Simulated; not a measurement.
TaAs: what a set of calculations says

**The experiment to reproduce.**

From “Comparative ^181Ta-NQR Study of Weyl Monopnictides TaAs and TaP: Relevance of Weyl Fermion Excitations”, 2023, arxiv:2307.16009, for a powder of TaAs at 80 K: lattice constant a 3.43349 Å; lattice constant c 11.633 Å.

Plane-wave DFT with scalar-relativistic PAW potentials. The crystal relaxes under PBE to I4_1md with a = 3.463 Å, c = 11.735 Å, 17.59 Å³/atom. No spin polarisation.

```cif
data_structure
_symmetry_space_group_name_H-M 'I4_1md'
_symmetry_Int_Tables_number 109
_cell_length_a 3.4629
_cell_length_b 3.4629
_cell_length_c 11.7346
_cell_angle_alpha 90.000
_cell_angle_beta 90.000
_cell_angle_gamma 90.000
_cell_volume 140.72
loop_
_atom_site_label
_atom_site_type_symbol
_atom_site_symmetry_multiplicity
_atom_site_Wyckoff_symbol
_atom_site_fract_x
_atom_site_fract_y
_atom_site_fract_z
_atom_site_occupancy
Ta1 Ta 4 a 0.00000 0.50000 0.75017 1
As1 As 4 a 0.50000 0.00000 0.83243 1
```

Each line comes from a run of its own, at the level named and at that level's relaxed cell.

- Compression. PBEsol: B0 = 189 GPa, B' = 4.3.
- Surfaces. PBEsol: (110) TaAs 2.23 J/m², work function 4.19 eV.
- Under pressure. PBEsol: at 2 GPa the volume is 99.0 % of its rest value, relaxed within the start's symmetry (group found there: I4_1md).

A measured lattice constant a of TaAs is 3.43349 Å (80 K; powder; “Comparative ^181Ta-NQR Study of Weyl Monopnictides TaAs and TaP: Relevance of Weyl Fermion Excitations”, 2023, arxiv:2307.16009); the calculated 3.463 Å misses it by +0.9 %. 3 values of this kind are on record (3.43349 to 3.43752 Å); this one was drawn at random among those near their median. Measured lattice constant c of TaAs: 11.633 Å (80 K; powder; “Comparative ^181Ta-NQR Study of Weyl Monopnictides TaAs and TaP: Relevance of Weyl Fermion Excitations”, 2023, arxiv:2307.16009). This calculation gives 11.735 Å (+0.9 %). 3 values of this kind are on record (11.633 to 11.6476 Å); this one was drawn at random among those near their median.

All values are for 0 K without zero-point motion.

Spin-orbit coupling is left out, which matters for the bands of heavy elements.

Timing: 12 of the runs behind this (inputs of 4 to 20 atoms) took 17 s to 12 min of wall time each (median 2.2 min), on 1 to 2 threads of AMD EPYC 9R45 (Zen 5) or Intel Xeon 6975P-C (Granite Rapids). For example: PBEsol single point (2 runs, 4 to 20 atoms), 17 to 94 s each on 2 threads; PBEsol fixed-volume relaxation (7 runs, 4 atoms), 2 to 2.9 min each on one thread; PBEsol relaxation (20 atoms), 12 min on 2 threads. Launch command of the longest: `dft run input.yaml --threads 2 --pin off --max-ram 5120MiB --backend cpu --events-out ev --progress --plain --runs-dir out`. The times give a sense of scale, and aren't a controlled comparison. The hosts were shared, and the program was a development build.
